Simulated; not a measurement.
Does relaxation matter for the field gradients of NaInGe2O6?

Start: a measured structure from the Crystallography Open Database (COD), atoms as given.

Space group C2/c (No. 15); a = 10.2215, b = 9.1814, c = 5.5931 Å, β = 107.13°.

```csv
site,Wyckoff,site symmetry,x,y,z
Na,4e,2,0.5000,0.8041,0.7500
In,4e,2,0.5000,0.3995,0.7500
Ge,8f,1,0.2911,0.0908,0.7443
O9,8f,1,0.3567,0.2612,0.8295
O13,8f,1,0.1122,0.0816,0.6420
O17,8f,1,0.3591,0.0184,0.5138
```

One atom of each set is listed; the run and its k-mesh use a cell of 20 atoms with edges of 6.87, 6.87, 5.59 Å.

All values are calculated (DFT, PBE, plane waves and PAW, scalar-relativistic, 420 eV cutoff, Γ-centred 4×4×4 k-points, Fermi–Dirac smearing 0.02 eV), not measured.

The largest force at the start is 0.58 eV/Å. Relaxing the ions at fixed cell moves them by 0.112 Å at most (atom 20, O) and 0.064 Å rms. End positions:

Na (0.5000, 0.8055, 0.7500)
In (0.5000, 0.3978, 0.7500)
Ge (0.2924, 0.0911, 0.7454)
O9 (0.3568, 0.2623, 0.8445)
O13 (0.1119, 0.0840, 0.6447)
O17 (0.3634, 0.0283, 0.5071)

```tsv
site	moved (Å)	first shell before	first shell after	V_zz before (10²¹ V/m²)	η before
Na	0.013	8 O at 2.45–2.86 Å	8 O at 2.39–2.74 Å	1.09	0.37
In	0.015	6 O at 2.08–2.21 Å	6 O at 2.10–2.23 Å	-2.44	0.39
Ge	0.013	4 O at 1.71–1.77 Å	4 O at 1.73–1.80 Å	-7.32	0.13
O9	0.084	1 Ge at 1.71 Å, 1 In at 2.08 Å, angle 138°; also 1 Na at 2.45 Å	1 Ge at 1.73 Å, 1 In at 2.10 Å; also 1 Na at 2.39 Å	11.02	0.27
O13	0.027	1 Ge at 1.75 Å, 2 In at 2.16–2.21 Å; also 1 Na at 2.50 Å	1 Ge at 1.76 Å, 2 In at 2.17–2.23 Å; also 1 Na at 2.49 Å	8.81	0.74
O17	0.112	2 Ge at 1.76–1.77 Å, angle 134°	2 Ge at 1.79–1.80 Å, angle 130°	11.79	0.43
```

Problem. What are V_zz and η after the relaxation?

Solution. 

| site | V_zz after | η after | change of V_zz |
| --- | --- | --- | --- |
| Na | 1.05 | 0.73 | -0.04 |
| In | -2.75 | 0.06 | -0.31 |
| Ge | -7.11 | 0.30 | +0.21 |
| O9 | 10.92 | 0.39 | -0.10 |
| O13 | 8.98 | 0.74 | +0.17 |
| O17 | 11.60 | 0.57 | -0.19 |

The largest change of V_zz is on In, from -2.44 to -2.75. In per cent, |V_zz| changes by -4 on Na, +13 on In, -3 on Ge, -2 to +2 on O (all sites that start above 0.5). Where |V_zz| stays above 0.1, η moves most on Na, from 0.37 to 0.73.

Without spin–orbit coupling (the program notes it for In) the gradients can shift by some per cent, and by up to a factor of two, as the program warns.
After: At this cell the principal stresses reach 5 GPa in size with PBE, which can matter for small gradients.

Cost: of two timed runs behind this (inputs of 20 atoms), the shorter needed 60 s of wall time and the longer 6.1 min, on one thread of Arm Neoverse V2. Launch command: `dft run input.yaml --threads 1 --pin off --max-ram 3072MiB --backend cpu --events-out ev --progress --plain --runs-dir out`. The hosts were shared, and the program was a development build.
